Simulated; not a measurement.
# RbAu: pressure against volume

RbAu, Pm-3m, a = 3.902 Å. The structure is a COD entry; whether it is the stable form wasn't checked. The program: LDA, PAW, 420 eV, Γ-centred 12×12×12 mesh on 2 atoms, Gaussian smearing 0.10 eV; no spin polarisation. Symmetry fixes shape and atoms, so the cell is only scaled; pressure is positive in compression.

```
V (Å³/atom) P (GPa)
     27.931     1.63
     28.822        ?
     29.714    -0.01
     30.605    -0.63
     31.497    -1.15
```

Question: Take V0 = 29.714 Å³/atom, count pressures from its P0 = -0.01 GPa, fit the third-order Birch–Murnaghan form to the other rows, and predict the missing pressure.

Answer: With the Eulerian strain f = ½[(V0/V)^(2/3) − 1] and y = (P − P0)/[3f(1 + 2f)^(5/2)], the form is the line y = B0 + 1.5 B0 (B0′ − 4) f. Rows (f, y): 0.02106, 23.41; -0.00975, 22.27; -0.01905, 21.98. Means f = -0.002580, y = 22.553; Σ(Δf)² = 0.0008815, ΣΔfΔy = 0.03173; the slope is their ratio. y = 22.65 + 35.99 f GPa, so B0 = 22.6 GPa and B0′ = 4 + 2 × (35.99)/(3 × 22.65) = 5.06. At V = 28.822, f = 0.01026, y = 23.019 and P = 0.74 GPa. The run gave 0.73 GPa, so the fit is 0.01 GPa too high, a small miss on the scale of the series.

Spin–orbit coupling is left out, which can shift energies with elements as heavy as these.

Wall time of the runs with 2 atoms in the input, where recorded: LDA single point (7 runs), 2.1 to 6.1 s each; LDA cell relaxation, 11 s. They ran on one thread of Arm Neoverse V1 or Intel Xeon 6975P-C (Granite Rapids). Each time covers all that its run computed. The hosts were shared, and the program was a development build.
